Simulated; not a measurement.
Runs of the program on MgTe. Symmetry: Fm-3m, No. 225, cubic system. Conventional cell: a = 5.945 Å, b = 5.945 Å, c = 5.945 Å, α = 90.00°, β = 90.00°, γ = 90.00°. Te (site symmetry m-3m) is surrounded by 6 Mg at 2.97 Å. Around Mg (site symmetry m-3m) lie 6 Te at 2.97 Å. The cell comes from a database or a generator and needn't be the stable form of this composition.

```csv
task,level,cell,cutoff (eV),points for each segment of the path,gap on the mesh (eV),pressure (GPa),relaxed volume (Å³/atom)
relaxation of cell and atoms,HSE03,relaxed,420,-,0.91,0.0,26.37
band structure,B3LYP,as given,420,4,1.54,2.0,-
relaxation of cell and atoms,HSEsol,relaxed,420,-,1.08,0.0,25.77
band structure,r2SCAN0,as given,500,4,2.12,-0.1,-
band structure,HSEsol,as given,420,4,1.06,-1.0,-
band structure,r2SCANh,as given,500,4,1.43,0.3,-
relaxation of cell and atoms,B3LYP,relaxed,420,-,1.50,0.0,27.39
band structure,HSE06,as given,420,4,(a),(b),-
```

Alike in all rows: potentials or basis built-in PAW; no spin polarisation; k mesh 4 × 4 × 4; smearing fermi-dirac 0.05 eV; the mesh is coarse, so values aren't converged.

Task: Estimate the missing entries.

Result: (a) 1.07; (b) 0.1.

Caveats: all runs use coarse meshes; spin-orbit coupling is left out, which moves the levels of the heavy elements; the PAW data sets come from PBE, with cores solved anew for the run's functional, which leaves a small shift of forces and pressure; the thresholds are loose for stress (some runs); the plane-wave basis is chosen anew once the cell has moved, so the energies of steps on either side of that aren't comparable (some runs).

A k mesh can miss the band edges, and the runs leave out spin-orbit coupling on Te.

Time and hardware: 8 timed runs behind this (inputs of 2 atoms) took 27 to 87 s of wall time each (median 80 s), on 2 threads of Arm Neoverse V1 or Arm Neoverse V2. For example: B3LYP cell relaxation, 27 s; HSE03 cell relaxation, 28 s; B3LYP band structure, 80 s; HSE06 band structure, 81 s; r2SCANh band structure, 85 s; HSEsol band structure, 87 s. Each time covers all that its run computed. The hosts were shared, and the program was a development build.
